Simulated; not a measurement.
RbCl:

```xyz
2
Lattice="3.9360 0.0000 0.0000 0.0000 3.9360 0.0000 0.0000 0.0000 3.9360" Properties=species:S:1:pos:R:3 pbc="T T T"
Rb    0.0000    0.0000    0.0000
Cl    1.9680    1.9680    1.9680
```

Measurements of this composition are mostly on another form, of space group No. 225.

Base run:

```yaml
Program: an electronic-structure code
Functional: HSE06 form with a typed share of exact exchange
Potentials_or_basis: built-in PAW
Cutoff: "420 eV (not typed: the program's choice for these potentials)"
k_mesh: 4 × 4 × 4
Occupations: fermi-dirac, width 0.05 eV
Spin: no spin polarisation
```

Its results: band gap on the k mesh 6.49 eV, indirect (least direct gap 6.59 eV); pressure 0.5 GPa.

Problem. After a change of settings the same cell gave: band gap on the k mesh 6.33 eV, indirect (least direct gap 6.43 eV); pressure 0.5 GPa. Which change was it?
A. screening (1/å) from 0.15 to 0.6
B. screening (1/å) from 0.15 to 0.3
C. screening (1/å) from 0.15 to 0.2
D. screening (1/å) from 0.15 to 0.1

Solution. C.

Caveats: the PAW data sets come from PBE, with cores solved anew for the run's functional, which leaves a small shift of forces and pressure; the thresholds are loose for stress.

Timing: 6 timed runs behind this (inputs of 2 atoms) needed 8.3 to 9.2 s of wall time each (median 8.5 s), on 2 threads of Intel Xeon Platinum 8223CL (Skylake/Cascade Lake). Launch command: `dft run input.yaml --threads 2 --pin off --max-ram 5632MiB --backend cpu --events-out ev --progress --plain --runs-dir out`. The hosts were shared with other jobs. The program was a development build.
